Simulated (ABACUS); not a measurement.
# CoO (Fm-3m) in ABACUS: a series of runs

Runs on CoO. Level: LDA. Tasks: equation of state.

All numbers are computed with ABACUS 3.10.1; they aren't measurements. Logs are shortened: lines on timing, memory, paths and dates and some standing lists are left out, and cuts for length are marked.

**1. The crystal as given**

The structure is cubic, space group Fm-3m (No. 225). The conventional cell has a = 4.263 Å, b = 4.263 Å, c = 4.263 Å, α = 90.00°, β = 90.00°, γ = 90.00°. Around Co (site symmetry m-3m) lie 6 O at 2.13 Å. Around O (site symmetry m-3m) lie 6 Co at 2.13 Å.

**2. Equation of state, LDA, collinear spin, ferromagnetic start, 9.10 Å³/atom (volume scaled by 0.94)**

File INPUT:

```
INPUT_PARAMETERS
suffix              CoO
calculation         scf
basis_type          pw
pseudo_dir          ./
symmetry            1
dft_functional      pz
ecutwfc             97
pseudo_rcut         7
nspin               2
nbands              17
ks_solver           dav
smearing_method     fd
smearing_sigma      0.00367493
scf_thr             1e-08
scf_nmax            100
mixing_type         broyden
mixing_beta         0.4
cal_force           1
cal_stress          1
kpar                4
```

File STRU:

```
ATOMIC_SPECIES
Co 58.9332 Co_ONCV_PBE-1.2.upf
O 15.9990 O_ONCV_PBE-1.2.upf

LATTICE_CONSTANT
1.8897261246

LATTICE_VECTORS
0.0000000000 2.0879877907 2.0879877907
2.0879877907 0.0000000000 2.0879877907
2.0879877907 2.0879877907 0.0000000000

ATOMIC_POSITIONS
Cartesian

Co
0.0
1
0.0000000000 0.0000000000 0.0000000000 1 1 1 mag 2

O
0.0
1
2.0879877907 2.0879877907 2.0879877907 1 1 1 mag 0
```

File KPT:

```
K_POINTS
0
Gamma
8 8 8 0 0 0
```

Potentials or basis: SG15 ONCV 1.2 PBE, plane waves.

Run with:

```sh
OMP_NUM_THREADS=1 mpirun -np 4 abacus > log
```

running log:

```text
ABACUS v3.10.1

               Atomic-orbital Based Ab-initio Computation at UStc

 ------------------------------------------------------------------------------------

 READING GENERAL INFORMATION
                           global_out_dir = OUT.CoO/
                           global_in_card = INPUT
                               pseudo_dir = ./
                              orbital_dir =
                                    DSIZE = 4
                                    GSIZE = 1

 READING UNITCELL INFORMATION
                                    ntype = 2
                  lattice constant (Bohr) = 1.88973
              lattice constant (Angstrom) = 1

 READING ATOM TYPE 1
                               atom label = Co
                      L=0, number of zeta = 1
                      L=1, number of zeta = 1
                      L=2, number of zeta = 1
             number of atom for this type = 1
               magnetization of element 1 = 2

 READING ATOM TYPE 2
                               atom label = O
                      L=0, number of zeta = 1
                      L=1, number of zeta = 1
                      L=2, number of zeta = 1
             number of atom for this type = 1
               magnetization of element 2 = 0

                        TOTAL ATOM NUMBER = 2
CARTESIAN COORDINATES ( UNIT =       1.889726124600 Bohr ).
    atom                   x                   y                   z     mag                  vx                  vy                  vz
tauc_Co1            0.0000000000        0.0000000000        0.0000000000  2.0000        0.0000000000        0.0000000000        0.0000000000
tauc_O1            2.0879877907        2.0879877907        2.0879877907  0.0000        0.0000000000        0.0000000000        0.0000000000

                          Volume (Bohr^3) = 122.86
                             Volume (A^3) = 18.2059

 Lattice vectors: (Cartesian coordinate: in unit of a_0)
                   +0            +2.08799            +2.08799
             +2.08799                  +0            +2.08799
             +2.08799            +2.08799                  +0
 Reciprocal vectors: (Cartesian coordinate: in unit of 2 pi/a_0)
            -0.239465           +0.239465           +0.239465
            +0.239465           -0.239465           +0.239465
            +0.239465           +0.239465           -0.239465
 The esolver type has been set to : ksdft_pw

                PAO radial cut off (Bohr) = 7

 Read in pseudopotential file is Co_ONCV_PBE-1.2.upf
                     pseudopotential type = NC
          exchange-correlation functional = PBE
                 nonlocal core correction = 0
                        valence electrons = 17
                                     lmax = 2
                           number of zeta = 0
                     number of projectors = 6
                           L of projector = 0
                           L of projector = 0
                           L of projector = 1
                           L of projector = 1
                           L of projector = 2
                           L of projector = 2
 XC functional updated to : pz
          exchange-correlation functional = PZ
                PAO radial cut off (Bohr) = 7

 Read in pseudopotential file is O_ONCV_PBE-1.2.upf
                     pseudopotential type = NC
          exchange-correlation functional = PBE
                 nonlocal core correction = 0
                        valence electrons = 6
                                     lmax = 1
                           number of zeta = 0
                     number of projectors = 4
                           L of projector = 0
                           L of projector = 0
                           L of projector = 1
                           L of projector = 1
 XC functional updated to : pz
          exchange-correlation functional = PZ
     initial pseudo atomic orbital number = 0
 The readin total magnetization is 2

 SETUP THE ELECTRONS NUMBER
            electron number of element Co = 17
      total electron number of element Co = 17
             electron number of element O = 6
       total electron number of element O = 6
            AUTOSET number of electrons:  = 23
                           occupied bands = 12
                                   NBANDS = 17
                                   NLOCAL = 18

%%%%%%%%%%%%%%%%%%%%%%%%%%%%%%%%%%%%%%%%%%%%%%%%%%%%%%%%%%%%%%%%%%%%%%%%%%%%%%%%%%%%%%%%%%%%%%%%%%%%%%%%%%
 Warning: the number of valence electrons in pseudopotential > 9 for Co: [Ar] 3d7 4s2
 Pseudopotentials with additional electrons can yield (more) accurate outcomes, but may be less efficient.
 If you're confident that your chosen pseudopotential is appropriate, you can safely ignore this warning.
%%%%%%%%%%%%%%%%%%%%%%%%%%%%%%%%%%%%%%%%%%%%%%%%%%%%%%%%%%%%%%%%%%%%%%%%%%%%%%%%%%%%%%%%%%%%%%%%%%%%%%%%%%

 SETUP THE PLANE WAVE BASIS
 energy cutoff for charge/potential (unit:Ry) = 388
            fft grid for charge/potential = [ 36, 36, 36 ]
                        fft grid division = [ 1, 1, 1 ]
        big fft grid for charge/potential = [ 36, 36, 36 ]
                                     nbxx = 46656
                                     nrxx = 46656

 SETUP PLANE WAVES FOR CHARGE/POTENTIAL
                    number of plane waves = 16049
                         number of sticks = 847

 PARALLEL PW FOR CHARGE/POTENTIAL
     PROC   COLUMNS(POT)             PW
        1            847          16049
 --------------- sum -------------------
        1            847          16049
                            number of |g| = 207
                                  max |g| = 35.0942
                                  min |g| = 0

----------- Double Check Mixing Parameters Begin ------------
mixing_type: broyden
mixing_beta: 0.4
mixing_gg0: 1
mixing_gg0_min: 0.1
mixing_beta_mag: 1.6
mixing_gg0_mag: 0
mixing_ndim: 8
----------- Double Check Mixing Parameters End ------------

 LATTICE VECTORS: (CARTESIAN COORDINATE: IN UNIT OF A0)
                   +0            +2.08799            +2.08799
             +2.08799                  +0            +2.08799
             +2.08799            +2.08799                  +0
                       right hand lattice = 1
                                   NORM_A = 2.95286
                                   NORM_B = 2.95286
                                   NORM_C = 2.95286
                           ALPHA (DEGREE) = 60
                           BETA  (DEGREE) = 60
                           GAMMA (DEGREE) = 60

 The lattice vectors have been changed (STRU_SIMPLE.cif)

(for optimal symmetric configuration:)
                             BRAVAIS TYPE = 3
                     BRAVAIS LATTICE NAME = 03. Cubic F (face-centered)
                                    ibrav = 3
                                    IBRAV = 3
                                  BRAVAIS = FACE CENTERED CUBIC
                       LATTICE CONSTANT A = 4.17598
Original cell was already a primitive cell.
                        ROTATION MATRICES = 48
              PURE POINT GROUP OPERATIONS = 48
                   SPACE GROUP OPERATIONS = 48
                              POINT GROUP = O_h
               POINT GROUP IN SPACE GROUP = O_h

 SETUP K-POINTS
                                    nspin = 2
                   Input type of k points = Monkhorst-Pack(Gamma)
                                   nkstot = 512
                       right hand lattice = 1
(for reciprocal lattice: )
                             BRAVAIS TYPE = 2
                     BRAVAIS LATTICE NAME = 02. Cubic I (body-centered)
                                    ibrav = 2
                       right hand lattice = 1
(for k-lattice: )
                             BRAVAIS TYPE = 2
                     BRAVAIS LATTICE NAME = 02. Cubic I (body-centered)
                                    ibrav = 2
                       right hand lattice = 1
                        ROTATION MATRICES = 48
                               nkstot_ibz = 29
K-POINTS REDUCTION ACCORDING TO SYMMETRY
     IBZ    DIRECT_X    DIRECT_Y    DIRECT_Z  WEIGHT  ibz2bz
       1  0.00000000  0.00000000  0.00000000  0.0020       0
       2  0.12500000  0.12500000  0.12500000  0.0156       1
       3  0.25000000  0.25000000  0.25000000  0.0156       2
       4  0.37500000  0.37500000  0.37500000  0.0156       3
       5  0.50000000  0.50000000  0.50000000  0.0078       4
       6  0.12500000  0.12500000  0.00000000  0.0117       9
[... 21 lines left out ...]
      28 -0.12500000  0.50000000  0.37500000  0.0234     101
      29  0.50000000  0.25000000 -0.25000000  0.0117     166

                               nkstot now = 29
[... K-POINTS DIRECT COORDINATES: 29 rows ...]

           k-point number in this process = 8
       minimum distributed K point number = 7
[... stars of the k points ...]
                             nks(nspin=2) = 16
                          nkstot(nspin=2) = 58

[... K-POINTS CARTESIAN COORDINATES: 16 rows ...]

[... K-POINTS DIRECT COORDINATES: 16 rows ...]

 SETUP PLANE WAVES FOR WAVE FUNCTIONS
     energy cutoff for wavefunc (unit:Ry) = 97
              fft grid for wave functions = [ 36, 36, 36 ]
                    number of plane waves = 2421
                         number of sticks = 241

 PARALLEL PW FOR WAVE FUNCTIONS
     PROC   COLUMNS(POT)             PW
        1            241           2421
 --------------- sum -------------------
        1            241           2421

 SETUP NONLOCAL PSEUDOPOTENTIALS IN PLANE WAVE BASIS
 Co non-local projectors:
 projector 1 L=0
 projector 2 L=0
 projector 3 L=1
 projector 4 L=1
 projector 5 L=2
 projector 6 L=2
 O non-local projectors:
 projector 1 L=0
 projector 2 L=0
 projector 3 L=1
 projector 4 L=1
      TOTAL NUMBER OF NONLOCAL PROJECTORS = 26

 Init Non-Local PseudoPotential table :
 Init Non-Local-Pseudopotential done.

                                     npwx = 2006

 -------------------------------------------
 SELF-CONSISTENT
 -------------------------------------------
                                 init_chg = atomic

 PW ALGORITHM --------------- ION=   1  ELEC=   1--------------------------------
 Notice: Threshold on eigenvalues was too large.
 hsover_error=0.23 > DRHO=0.139616
 Origin diag ethr = 0.01
 New diag ethr = 0.000607028
          total magnetism (Bohr mag/cell) = 2.1064
       absolute magnetism (Bohr mag/cell) = 2.10677
                        nelec for spin up = 12.5532
                      nelec for spin down = 10.4468

 Density error is 0.138146786708
                          Error Threshold = 0.000607028131937
----------------------------------------------------------
     Energy           Rydberg                 eV
----------------------------------------------------------
 E_KohnSham     -302.2735105039      -4112.6420973159
 E_Harris       -303.6851408527      -4131.8483135296
 E_Fermi        1.1655232664         15.8577575740
----------------------------------------------------------
[... 167 lines left out ...]
 Density error is 4.39748393779e-09
                          Error Threshold = 6.5149096362e-11
----------------------------------------------------------
     Energy           Rydberg                 eV
----------------------------------------------------------
 E_KohnSham     -302.3074310276      -4113.1036097176
 E_KS(sigma->0) -302.3061709867      -4113.0864659821
 E_Harris       -302.3073287602      -4113.1022182984
 E_band         -19.5638044843       -266.1792155451
 E_one_elec     -127.7779378800      -1738.5080338582
 E_Hartree      76.4127227474        1039.6484290586
 E_xc           -33.9471723046       -461.8749743298
 E_Ewald        -216.9925235087      -2952.3347431171
 E_entropy(-TS) -0.0025200817        -0.0342874712
 E_descf        0.0000000000         0.0000000000
 E_exx          0.0000000000         0.0000000000
 E_Fermi        1.1591285038         15.7707523661
----------------------------------------------------------

 charge density convergence is achieved
 final etot is -4113.1036097 eV
 EFERMI = 15.770752366 eV

 STATE ENERGY(eV) AND OCCUPATIONS    NSPIN == 2
SPIN UP :
 1/8 kpoint (Cartesian) = 0.0000 0.0000 0.0000 (1989 pws)
       1       -80.7132     0.00195312
       2       -43.9545     0.00195312
       3       -43.9545     0.00195312
       4       -43.9545     0.00195312
       5       -5.27054     0.00195312
       6        12.1226     0.00195312
[... 9 lines left out ...]
      16        34.1038        0.00000
      17        34.1038        0.00000
[... 78 lines left out ...]
       1       -80.7122      0.0117188
       2       -43.9616      0.0117188
       3       -43.9574      0.0117188
       4       -43.9574      0.0117188
       5       -5.03621      0.0117188
       6        10.1164      0.0117188
[... 9 lines left out ...]
      16        32.7997        0.00000
      17        32.7997        0.00000

[... levels at 10 further k points ...]

------------------------------------------------------------------------------------------
 TOTAL-FORCE (eV/Angstrom)
------------------------------------------------------------------------------------------
                       Co1         0.0000000000         0.0000000000         0.0000000000
                        O1         0.0000000000         0.0000000000         0.0000000000
------------------------------------------------------------------------------------------

----------------------------------------------------------------
 TOTAL-STRESS (KBAR)
----------------------------------------------------------------
      -111.2538305344         0.0000000000         0.0000000000
         0.0000000000      -111.2538305344        -0.0000000000
         0.0000000000        -0.0000000000      -111.2538305344
----------------------------------------------------------------
 TOTAL-PRESSURE: -111.253831 KBAR

 --------------------------------------------
 !FINAL_ETOT_IS -4113.1036097176493058 eV
 --------------------------------------------
```

Run time: 12 s. Hardware: 4 MPI ranks of Intel Xeon Platinum 8559C (Emerald Rapids), shared host; peak memory 0.32 GiB.

Results:

```yaml
Free_energy: -4113.1036 eV
Pressure: -11.1 GPa
Band_gap_on_the_k_mesh: none (metal or under the smearing width)
Net_moment: 2.60 μB per cell
Absolute_moment: 2.61 μB per cell
```

Caveat: the potentials were made for another functional, which shifts forces and pressure; a cell with one magnetic atom can't hold antiferromagnetic order, which such compounds often take; semilocal functionals often make such compounds metallic where correlation or magnetic order opens a gap, which also shifts bond lengths.

**3. Equation of state, LDA, collinear spin, ferromagnetic start, 9.49 Å³/atom (volume scaled by 0.98)**

INPUT is that of step 2.

File STRU:

```
ATOMIC_SPECIES
Co 58.9332 Co_ONCV_PBE-1.2.upf
O 15.9990 O_ONCV_PBE-1.2.upf

LATTICE_CONSTANT
1.8897261246

LATTICE_VECTORS
0.0000000000 2.1171941998 2.1171941998
2.1171941998 0.0000000000 2.1171941998
2.1171941998 2.1171941998 0.0000000000

ATOMIC_POSITIONS
Cartesian

Co
0.0
1
0.0000000000 0.0000000000 0.0000000000 1 1 1 mag 2

O
0.0
1
2.1171941998 2.1171941998 2.1171941998 1 1 1 mag 0
```

KPT is that of step 2.

Potentials or basis: SG15 ONCV 1.2 PBE, plane waves.

Run with:

```sh
OMP_NUM_THREADS=1 mpirun -np 4 abacus > log
```

Run time: 10 s. Hardware: 4 MPI ranks of Intel Xeon Platinum 8559C (Emerald Rapids), shared host; peak memory 0.32 GiB.

The run converged. Its results:

```yaml
Free_energy: -4113.0375 eV
Pressure: -16.7 GPa
Band_gap_on_the_k_mesh: none (metal or under the smearing width)
Net_moment: 2.79 μB per cell
Absolute_moment: 2.80 μB per cell
```

Caveat: the potentials were made for another functional, which shifts forces and pressure; a cell with one magnetic atom can't hold antiferromagnetic order, which such compounds often take; semilocal functionals often make such compounds metallic where correlation or magnetic order opens a gap, which also shifts bond lengths.

**4. Equation of state, LDA, collinear spin, ferromagnetic start, 9.88 Å³/atom (volume scaled by 1.02)**

INPUT is that of step 3.

File STRU:

```
ATOMIC_SPECIES
Co 58.9332 Co_ONCV_PBE-1.2.upf
O 15.9990 O_ONCV_PBE-1.2.upf

LATTICE_CONSTANT
1.8897261246

LATTICE_VECTORS
0.0000000000 2.1456163054 2.1456163054
2.1456163054 0.0000000000 2.1456163054
2.1456163054 2.1456163054 0.0000000000

ATOMIC_POSITIONS
Cartesian

Co
0.0
1
0.0000000000 0.0000000000 0.0000000000 1 1 1 mag 2

O
0.0
1
2.1456163054 2.1456163054 2.1456163054 1 1 1 mag 0
```

KPT is that of step 3.

Run with:

```sh
OMP_NUM_THREADS=1 mpirun -np 4 abacus > log
```

Run time: 9.9 s. Hardware: 4 MPI ranks of Intel Xeon Platinum 8559C (Emerald Rapids), shared host; peak memory 0.32 GiB.

Results (log left out):

```yaml
Free_energy: -4112.9438 eV
Pressure: -22.0 GPa
Band_gap_on_the_k_mesh: none (metal or under the smearing width)
Net_moment: 2.86 μB per cell
Absolute_moment: 2.87 μB per cell
```

Caveat: the potentials were made for another functional, which shifts forces and pressure; a cell with one magnetic atom can't hold antiferromagnetic order, which such compounds often take; semilocal functionals often make such compounds metallic where correlation or magnetic order opens a gap, which also shifts bond lengths.

**5. Equation of state, LDA, collinear spin, ferromagnetic start, 10.27 Å³/atom (volume scaled by 1.06)**

INPUT is that of step 4.

File STRU:

```
ATOMIC_SPECIES
Co 58.9332 Co_ONCV_PBE-1.2.upf
O 15.9990 O_ONCV_PBE-1.2.upf

LATTICE_CONSTANT
1.8897261246

LATTICE_VECTORS
0.0000000000 2.1733047310 2.1733047310
2.1733047310 0.0000000000 2.1733047310
2.1733047310 2.1733047310 0.0000000000

ATOMIC_POSITIONS
Cartesian

Co
0.0
1
0.0000000000 0.0000000000 0.0000000000 1 1 1 mag 2

O
0.0
1
2.1733047310 2.1733047310 2.1733047310 1 1 1 mag 0
```

KPT is that of step 4.

Run with:

```sh
OMP_NUM_THREADS=1 mpirun -np 4 abacus > log
```

Run time: 13 s. Hardware: 4 MPI ranks of Intel Xeon Platinum 8559C (Emerald Rapids), shared host; peak memory 0.36 GiB.

Results (log left out):

```yaml
Free_energy: -4112.8275 eV
Pressure: -26.0 GPa
Band_gap_on_the_k_mesh: none (metal or under the smearing width)
Net_moment: 2.94 μB per cell
Absolute_moment: 2.95 μB per cell
```

Caveat: the potentials were made for another functional, which shifts forces and pressure; a cell with one magnetic atom can't hold antiferromagnetic order, which such compounds often take; semilocal functionals often make such compounds metallic where correlation or magnetic order opens a gap, which also shifts bond lengths.

**6. Equation of state, LDA, collinear spin, ferromagnetic start**

Potentials or basis: SG15 ONCV 1.2 PBE, plane waves.

No new run: the results of the series are fitted here.

What came out:

| Property | Result |
| --- | --- |
| Equilibrium volume | 8.59 Å³/atom (rough: see the caveat) |
| Bulk modulus | 198 GPa (rough) |

Energy against volume, from the lowest point:
```csv
volume (Å³/atom),energy (meV/atom)
9.103,0.00
9.490,33.06
9.878,79.89
10.265,138.03
```

Caveat: the minimum lies near or beyond the end of the volumes run; the potentials were made for another functional, which shifts forces and pressure.
